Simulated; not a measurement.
Crystal: BaO.

```
CELL_PARAMETERS angstrom
0.00000 2.75000 2.75000
2.75000 0.00000 2.75000
2.75000 2.75000 0.00000
ATOMIC_POSITIONS crystal
Ba 0.00000 0.00000 0.00000
O 0.50000 0.50000 0.50000
```

Program: an electronic-structure code. Alike in all runs: potentials or basis all-electron LAPW, scalar-relativistic; no spin polarisation; cell as given; k mesh 8 × 8 × 8; cutoff (eV) 198; basis error allowed 0.001 eV/atom.

Task: Order these runs on this cell by their pressure, lowest first.
A. level r2SCAN; smearing fermi-dirac 0.05 eV
B. level PBEsol; smearing gaussian 0.02 eV
C. level LDA; smearing fermi-dirac 0.05 eV

Result: C (-2.8 GPa), B (-0.4 GPa), A (1.9 GPa).

Runs at the PBE level aren't shown here.

Timing: 3 timed runs behind this (inputs of 2 atoms) needed 4.8 to 7.7 s of wall time each, on one thread of Arm Neoverse V2 or Intel Xeon 6975P-C (Granite Rapids). The hosts were shared, and the program was a development build.
